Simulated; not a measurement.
How much do the gradients of Cs₃TlO₃ depend on the method?

Cell: a computed structure from the Materials Project (it need not be an observed phase), taken as it stands.

Space group C2/m (No. 12); a = 8.0582, b = 12.4588, c = 7.4296 Å, β = 102.02°.

| site | Wyckoff | site symmetry | x | y | z |
| --- | --- | --- | --- | --- | --- |
| Cs1 | 4i | m | 0.6340 | 0.0000 | 0.8437 |
| Cs2 | 4g | 2 | 0.5000 | 0.3038 | 0.0000 |
| Cs4 | 4h | 2 | 0.5000 | 0.2437 | 0.5000 |
| Tl | 4i | m | 0.8199 | 0.0000 | 0.3482 |
| O9 | 4i | m | 0.9030 | 0.0000 | 0.6552 |
| O10 | 8j | 1 | 0.6974 | 0.8576 | 0.2264 |

One atom of each set is listed; the run and its k-mesh use a cell of 14 atoms with edges of 7.42, 7.42, 7.43 Å.

First run. All values are calculated (DFT, PBE, plane waves and PAW, scalar-relativistic, 420 eV cutoff, Γ-centred 3×3×3 k-points, Fermi–Dirac smearing 0.02 eV), not measured.

```
site  V_zz (10²¹ V/m²)     η
 Cs1            -12.82  0.18
 Cs2              1.09  0.46
 Cs4             -6.43  0.48
  Tl              30.0  0.18
  O9             -7.37  0.88
 O10             11.45  0.09
```

Second run. The same atoms and settings, except that the gradients are read without the response of the frozen cores to their surroundings (frozen_core: stored), which the first run includes.

Problem. What does the second run give?

Solution. 

| site | V_zz | η | change of V_zz |
| --- | --- | --- | --- |
| Cs1 | -12.49 | 0.18 | +0.33 |
| Cs2 | 1.07 | 0.45 | -0.02 |
| Cs4 | -6.23 | 0.48 | +0.20 |
| Tl | 27.7 | 0.20 | -2.39 |
| O9 | -7.55 | 0.88 | -0.18 |
| O10 | 11.73 | 0.09 | +0.28 |

The largest change of V_zz is on Tl, from 30.0 to 27.7. In per cent, |V_zz| changes by -3 to -2 on Cs, -8 on Tl, +2 on O (all sites that start above 0.5).

The largest force is 0.3 eV/Å, so the atoms aren't at the calculated equilibrium and relaxing them would move these values. Spin–orbit coupling is left out, which by the program's warning shifts gradients at and beside heavy atoms such as Tl by some per cent, and by up to a factor of two.

Time and hardware: two timed runs behind this (inputs of 14 atoms) took 33 s of wall time each, on one thread of Arm Neoverse V1. Launch command: `dft run input.yaml --threads 1 --pin off --max-ram 2560MiB --backend cpu --events-out ev --progress --plain --runs-dir out`. The hosts were shared, and the program was a development build.
